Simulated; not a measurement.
Calculated ²⁵Mg NMR of the central transition for Mg₃BH₃O₆

Cell: a computed structure from the Materials Project (it need not be an observed phase), atoms as given.

Space group P6_3/m (No. 176); a = 9.1164, c = 3.2062 Å, γ = 120.00°.

```
site  Wyckoff  site symmetry       x       y       z
  Mg       6h            m..  0.6240  0.6567  0.7500
   B       2c           -6..  0.3333  0.6667  0.2500
   H       6h            m..  0.1663  0.1711  0.7500
 O15       6h            m..  0.3984  0.8423  0.2500
 O17       6h            m..  0.9140  0.2060  0.2500
```

One atom of each set is listed.

Level of theory: DFT, PBE, plane waves and PAW, scalar-relativistic, 420 eV cutoff, Γ-centred 3×3×7 k-points, Fermi–Dirac smearing 0.02 eV.

²⁵Mg has I = 5/2 and Q = 199.4 mb (Pyykkö 2018); at 35.2 T its Larmor frequency is ν₀ = 91.8 MHz. Only the quadrupole interaction is simulated: positions count from each site's isotropic chemical shift, and J coupling is left out, as are shift anisotropy and dipolar coupling, which fast spinning averages.

Simulated pattern of one Mg site (fast magic-angle spinning, Gaussian broadening 0.08 kHz):

(offset (kHz), height): (-2.310, 0), (-2.236, 2), (-2.162, 7), (-2.088, 8), (-2.014, 8), (-1.940, 9), (-1.866, 9), (-1.792, 9), (-1.718, 9), (-1.644, 12), (-1.571, 29), (-1.497, 40), (-1.423, 46), (-1.349, 56), (-1.275, 85), (-1.201, 88), (-1.127, 70), (-1.053, 63), (-0.979, 61), (-0.905, 60), (-0.831, 61), (-0.757, 64), (-0.683, 70), (-0.609, 84), (-0.535, 100), (-0.461, 81), (-0.387, 66), (-0.314, 59), (-0.240, 53), (-0.166, 35), (-0.092, 5), (-0.018, 0)

Task: Which |C_Q| and η does the pattern imply?

Result: The pattern spans 2.06 kHz before broadening and its centre of gravity is at -0.897 kHz, which fixes P_Q; the places of the horns and steps fix η. That gives P_Q = 3.71 MHz, |C_Q| = 3.64 MHz and η = 0.32. The sign of C_Q can't be read from the pattern.

The run took 22 s of wall time (21 s of CPU time) and 0.73 GiB at its peak, on 1 thread of Intel Xeon Platinum 8488C (Sapphire Rapids) (x86_64; 16 cores open to the job, memory cap 2.5 GiB, no GPU), a shared host with a load of 0.3 a core.
